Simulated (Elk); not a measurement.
# NiO$_{2}$: near-edge spectrum at the O K edge

```xyz
3
Lattice="1.3999 0.8082 4.7945 -1.3999 0.8082 4.7945 0.0000 -1.6164 4.7945" Properties=species:S:1:pos:R:3 pbc="T T T"
Ni    0.0000    0.0000    0.0000
O     0.0000    0.0000   10.5292
O     0.0000    0.0000    3.8542
```

Atom numbers follow the list: Ni1, O2, O3.

The cell is the one relaxed in the Materials Project (mp-25210), not relaxed further here; entries there can be hypothetical.

All numbers below come from DFT, PBE, all-electron APW+lo, Dirac cores, scalar-relativistic bands (Elk 11.2.3 with local patches).

Numerical set-up: a Γ-centred 10×10×10 k mesh, Fermi–Dirac smearing of 0.272 eV, R·Kmax = 8 on the mean sphere radius, lmax = 10, no spin polarisation; no run of a second program bears this one out, and levels, gaps and moments can depend on Elk's basis and start.

The O 1s shell is put among the bands by a local orbital, and Im ε is summed over dipole transitions between independent particles: no core hole and no many-body shifts, Lorentzian width 0.27 eV, then smoothed by a Gaussian of σ = 0.45 eV. The mean is that of the xx, yy and zz components. Energies count from the threshold (the core level to the lowest empty state), 507 eV on the Kohn–Sham scale; measured edges lie higher. Heights depend on the basis. Peak positions grow less certain, by 1 to 2 eV, past some 12 eV over an onset, and fine ripples come from the finite k mesh.

Intensity scaled to 100 at the maximum of the mean:

```csv
E − threshold (eV),mean,E ∥ x,E ∥ y,E ∥ z
-1.5,6,5,5,8
-0.8,13,11,11,16
-0.2,41,35,35,53
0.4,91,87,87,101
1.1,87,98,98,66
1.7,36,44,44,19
2.3,10,12,12,6
3.0,4,5,5,3
3.6,3,3,3,2
4.2,2,2,2,2
4.9,2,2,2,1
5.5,1,1,1,1
6.1,1,1,1,1
6.8,2,2,2,2
7.4,3,3,3,3
8.0,4,4,4,4
8.7,7,6,6,7
9.3,10,9,9,11
9.9,13,13,13,14
10.6,17,17,17,16
11.2,20,22,22,18
11.9,25,28,28,20
12.5,31,34,34,25
13.1,40,44,44,33
13.8,44,49,49,33
14.4,42,47,47,31
15.0,49,53,53,40
15.7,44,47,47,37
16.3,31,33,33,28
16.9,19,20,20,18
17.6,13,13,13,13
```

Problem. List the distinct peaks of the mean spectrum (prominence of 5 units or more within this range), on the full energy grid.

Solution. 0.7 eV (100), 15.2 eV (49).

Run time: the Elk run behind this (3 atoms in its input) needed 11 min of wall time on one thread (processor not recorded). Command: `OMP_NUM_THREADS=1 elk`.
